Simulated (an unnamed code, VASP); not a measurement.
## Two plane-wave programs on Mg2Ge

```
Mg Ge
1.0
     0.00000    3.33786    3.33786
     3.33786    0.00000    3.33786
     3.33786    3.33786    0.00000
Mg Ge
2 1
Direct
  0.25000 0.25000 0.25000
  0.75000 0.75000 0.75000
  0.00000 0.00000 0.00000
```

Alike in both runs: task single point; functional PBEsol; k mesh 10 × 10 × 10; occupations gaussian, width 0.05 eV; no spin polarisation.

|  | VASP | unnamed code |
| --- | --- | --- |
| version | VASP 6.6.1 | unnamed code |
| potentials or method | VASP PAW PBE potentials, release 64 (Mg, Ge_d) | scalar-relativistic, plane waves, PAW |
| plane-wave cutoff (eV) | 520 | 420 |
| valence electrons in the cell | 18 | 34 |

The unnamed code gave:

| Quantity | Value |
| --- | --- |
| gap on the k mesh at the Fermi level (eV) | 0.20 |
| least direct gap on the mesh (eV) | 0.28 |
| pressure (GPa) | -5.6 |

Question: Which values does VASP return?

Answer: gap on the k mesh at the Fermi level (eV): 0.20; least direct gap on the mesh (eV): 0.28; pressure (GPa): -5.7.

The two sets of potentials don't hold the same shells in valence.

Caveats: the PAW data sets were made with another functional, which shifts forces and pressure a little (VASP). A k mesh can miss the band edges.

Time and hardware:

|  | VASP | unnamed code |
| --- | --- | --- |
| wall time | not given | 20 s |
| run on | 1 core | 1 thread |
| processor | Intel Xeon Platinum 8488C (Sapphire Rapids) | not recorded |
| launch command | `mpirun -np 1 vasp_std > vasp.out` | `dft run input.yaml --threads 1 --pin off --max-ram 1331MiB --backend cpu --events-out ev --progress --plain --runs-dir out` |

Each run was timed once on a host shared with other jobs, which can slow it. A time includes anything else that the run computed. The unnamed code was a development build.
